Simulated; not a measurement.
**YN: energy along a strain**

YN, Fm-3m, a = 4.877 Å (as given, not relaxed at this level: 2.9 GPa). The program: PBE, PAW, 420 eV, Γ-centred 12×12×12 mesh on 2 atoms, Gaussian smearing 0.03 eV; no spin polarisation. Cell vectors (Å): 0.000 2.438 2.438; 2.438 0.000 2.438; 2.438 2.438 0.000. The cell is strained by x per cent times the pattern (0 0 0 0 1 0) in the order xx yy zz yz xz xy (engineering shears), with fractional coordinates held. y is the free energy over the start, V0 = 14.500 Å³/atom. Symmetry makes y even in x.

| x (%) | y (meV/atom) |
| --- | --- |
| -6.00 | 20.68 |
| -3.00 | 5.17 |
| 0.00 | 0.00 |
| 0.75 | 0.33 |
| 1.50 | ? |
| 2.25 | 2.91 |
| 3.75 | 8.08 |
| 4.50 | 11.63 |
| 5.25 | 15.83 |

Fit y = c2 x² + c4 x⁴ to the other rows, get the stiffness along the pattern, and predict the missing energy.

Least squares on the rows shown. y = 0.57444 x² − 1.0253×10⁻⁶ x⁴. The clamped-ion stiffness p·C·p = 2 × 5.744 eV × 160.2 / 14.500 Å³ = 127 GPa, which is C55 in these axes (C44 of the cubic crystal) (second derivative at the start, which stands under stress). At x = 1.50 the fit asked for gives 1.29 meV/atom. The run gave 1.29 meV/atom, the same to the digits shown.

Timing: 9 of the runs behind this (PBE single point; inputs of 2 atoms) needed 2.5 to 4.7 s of wall time each (median 4.6 s), on one thread of Arm Neoverse V1 (where recorded). Some hosts were shared, so the times are rough. The program was a development build.
